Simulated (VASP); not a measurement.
The system is FeI2.

```xyz
3
Lattice="4.0400 0.0000 0.0000 -2.0200 3.4987 0.0000 0.0000 0.0000 6.7500" Properties=species:S:1:pos:R:3 pbc="T T T"
I     2.0200    1.1662    5.0625
I     0.0000    2.3325    1.6875
Fe    0.0000    0.0000    0.0000
```

Base run:

- Program: VASP 6.6.1
- Functional: MS2
- Potentials or basis: VASP PAW PBE potentials, release 64 (I, Fe)
- Cutoff: 520 eV
- k mesh: 8 × 8 × 4
- Occupations: fermi-dirac, width 0.05 eV
- Spin: collinear spin, ferromagnetic start
- Starting moments: [0.0, 0.0, 3.0] μB

Its results: pressure -2.1 GPa; net moment 4.00 μB per cell; site moments I +0.14; Fe +3.52 μB; largest force 0.721 eV/Å.

The run is repeated on the same cell with these changes: functional from MS2 to PBE; occupations from fermi-dirac, width 0.05 eV to gaussian, width 0.012 eV. What comes out?

Pressure -1.2 GPa; net moment 4.00 μB per cell; site moments I +0.16; Fe +3.42 μB; largest force 0.587 eV/Å.

Caveats: the cell's inner coordinates are idealised or old, which leaves forces on the atoms; the PAW data sets were made with another functional, which shifts forces and pressure a little (some runs); this functional lacks dispersion, which binds the layers, so the pressure and a relaxed spacing across them are unreliable (some runs).

Wall-clock times with 3 atoms in the input: PBE single point, 61 s; MS2 band structure, 7.9 min. They ran on one MPI rank of Intel Xeon 6975P-C (Granite Rapids). Launch command: `mpirun -np 1 vasp_std > vasp.out`. This isn't a like-for-like benchmark. The hosts were shared, so the times are rough.
